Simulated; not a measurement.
**Calculated ²⁰⁹Bi nuclear quadrupole resonance for Bi2O3**

Cell: a structure deposited in the COD, ions relaxed with PBE at fixed cell.

Space group I23 (No. 197); a = 10.0800 Å.

```
site  Wyckoff  site symmetry       x       y       z
  Bi      24f              1  0.3400  0.1510  0.0401
 O13      24f              1  0.3320  0.0810  0.2455
 O25      12d            2..  0.2015  0.0000  0.0000
```

One atom of each set is listed; the run and its k-mesh use a cell of 30 atoms with edges of 8.73, 8.73, 8.73 Å.

Level of theory: DFT, PBE, plane waves and PAW, scalar-relativistic, 420 eV cutoff, Γ-centred 3×3×3 k-points, Fermi–Dirac smearing 0.02 eV.

²⁰⁹Bi: I = 9/2, Q = -516.0 mb (year-2017 value). Static lattice, zero field.

(1) Predict the zero-field ²⁰⁹Bi lines of each site.

Answers

(1) For I = 9/2 and η = 0 the lines are |C_Q|/24 times 1, 2, 3 and 4; η shifts the lowest up most. At large η the states mix, and weaker lines appear at sums of the main ones; lines under 5 % of the strongest are left out.

```tsv
site	atoms	V_zz (10²¹ V/m²)	C_Q (MHz)	η	line frequencies (MHz)
Bi	12	38.7	-483	0.74	41.8, 53.8, 59.6, 76.8, 95.6
```

At this cell the PBE pressure is 12 GPa, so with PBE the cell would grow if it were relaxed. The entry's cell may itself be off. Spin–orbit coupling is left out, which by the program's warning shifts gradients at and beside heavy atoms such as Bi by some per cent, and by up to a factor of two. Newer work puts Q(²⁰⁹Bi) near −420 mb, which would lower these couplings by about a fifth.

The relaxation (8 steps) took 2.6 min of wall time (2.6 min of CPU time) and 1.1 GiB at its peak, on 1 thread of Intel Xeon 6975P-C (Granite Rapids) (x86_64; 32 cores open to the job, memory cap 3.0 GiB, no GPU), a shared host with a load of 0.5 a core.
